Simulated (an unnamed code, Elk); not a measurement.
## Band structure of MgS

```
Mg S
1.0
     0.00000    2.60165    2.60165
     2.60165    0.00000    2.60165
     2.60165    2.60165    0.00000
Mg S
1 1
Cartesian
  0.0000 0.0000 0.0000
  2.6016 2.6016 2.6016
```

Atom numbers follow the list: Mg1, S2.

The cell is COD entry 9008672, as deposited and not checked against the literature; nothing was relaxed.

Level of theory: DFT, PBE, all-electron APW+lo, Dirac cores, scalar-relativistic bands (Elk 11.2.3 with local patches).

Numerical set-up: a Γ-centred 8×8×8 k mesh, Fermi–Dirac smearing of 0.0272 eV, R·Kmax = 8 on the mean sphere radius, lmax = 10, no spin polarisation; local orbitals for empty d or f shells were added to the species files; the unnamed code's LAPW agrees with Elk's plain run of this crystal within 0.15 eV in the gap (where the two part, Elk's levels and gaps are left out).

Points in fractions of the reciprocal vectors of this cell: Γ (0, 0, 0), X (0.5, 0, 0.5), U (0.625, 0.25, 0.625), K (0.375, 0.375, 0.75), L (0.5, 0.5, 0.5), W (0.5, 0.25, 0.75). The path joins them by straight lines in the order Γ–X–U–K–Γ–L–W–X; legs that retrace an earlier one aren't tabulated. Energies are in eV from the top of the valence band.

(1) List the levels at X between -5 and 5 eV.

(2) List the levels at L between -5 and 5 eV.

(3) List the levels at U between -5 and 5 eV.

(4) What is the band gap?

(5) What is the character of the state at the top of the valence band on the path?

(6) What is the character of the state at the bottom of the conduction band on the path?

Answers

(1) -4.18, -1.68 (×2), 2.79, 4.39.

(2) -4.82, -0.59 (×2), 4.55.

(3) -3.68, -3.18, -1.36, 3.92.

(4) 2.79 eV, indirect from Γ to X (0.5, 0, 0.5).

(5) S p 70 %, Mg p 3 % inside the spheres, with 27 % between them (or in higher l).

(6) Mg s 37 %, S d 11 %, S s 4 % inside the spheres, with 48 % between them (or in higher l).

Wall-clock with 2 atoms in the input: unnamed code, 5.9 s on one thread (processor not recorded). Time covers all that its run computed. The unnamed code was a development build.
